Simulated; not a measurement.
**Yb on a Hf site in HfO2: two starts of the same cell (charge -2)**

Level of theory: PBE+U (Yb 6 eV), one run with spin polarisation and one without, scalar-relativistic; plane waves to 420 eV (PAW set soft_2), k-mesh 2×2×2 shifted by half a step.

The host crystal:

```
Hf O
1.0
     5.16092    0.00000   -0.00536
     0.00000    5.21212    0.00000
    -0.89312    0.00000    5.27689
Hf O
4 8
Cartesian
  0.7904 2.3823 3.7365
  3.0309 4.9883 4.1734
  3.4774 2.8299 1.5350
  1.2369 0.2238 1.0981
  1.4459 3.8715 5.1513
  2.3753 1.2654 2.7587
  2.8219 1.3406 0.1203
  1.8925 3.9467 2.5128
  0.0352 1.7130 1.8382
  4.6791 4.3190 0.7949
  4.2326 3.4992 3.4333
  -0.4113 0.8931 4.4767
```

The dopant sits at (0.276, 0.457, 0.708) in fractions of that cell, in a supercell of 24 atoms (matrix rows [[1,0,1],[-1,1,0],[-1,-1,0]]). It takes 1 of 8 such atoms, so the crystal is heavily doped. The two runs start Yb with different moments and its neighbours at different distances; then the atoms relax.

```json
{"start": "first (2.16 to 2.34 Å to the neighbours)", "starting moment on Yb (μB)": "0", "final moment along the start's (μB)": "0.00", "moment of the cell (μB)": "0.00", "4f electrons (Löwdin, with covalent weight)": "–", "nearest neighbours (Å)": "7 O at 2.23 to 2.40", "gap on the mesh (eV)": "1.81", "carrier in a band of the host": "no"}
{"start": "second (2.13 to 2.30 Å to the neighbours)", "starting moment on Yb (μB)": "1", "final moment along the start's (μB)": "0.00", "moment of the cell (μB)": "0.00", "4f electrons (Löwdin, with covalent weight)": "13.9", "nearest neighbours (Å)": "7 O at 2.23 to 2.40", "gap on the mesh (eV)": "1.80", "carrier in a band of the host": "no"}
```

Question: Which start ends lower?

Answer: Neither: both end within 0.01 eV, with a moment that matches Yb2+ (4f14).

Caveats: a moment set at the start was lost; open f or d shells may hold a state above the lowest; the supercell is small; a third start could end elsewhere.

Time and hardware: 9 of the runs behind this needed 3 s to 3.5 min of wall time each (median 47 s), on 8 threads of Arm Neoverse V1. For example: PBE single point (24 atoms), 3 s; PBE cell relaxation (2 runs, 12 atoms), 28 to 30 s each; PBE+U relaxation (4 runs, 24 atoms), 47 s to 2.8 min each; PBE phonon run, 3.5 min. Launch command: `dft run input.yaml --threads 8 --pin off --max-ram 16384MiB --backend cpu --events-out ev --progress --plain --runs-dir out`. The times give a sense of scale, and aren't a controlled comparison. The machines were shared, and the program was a development build.
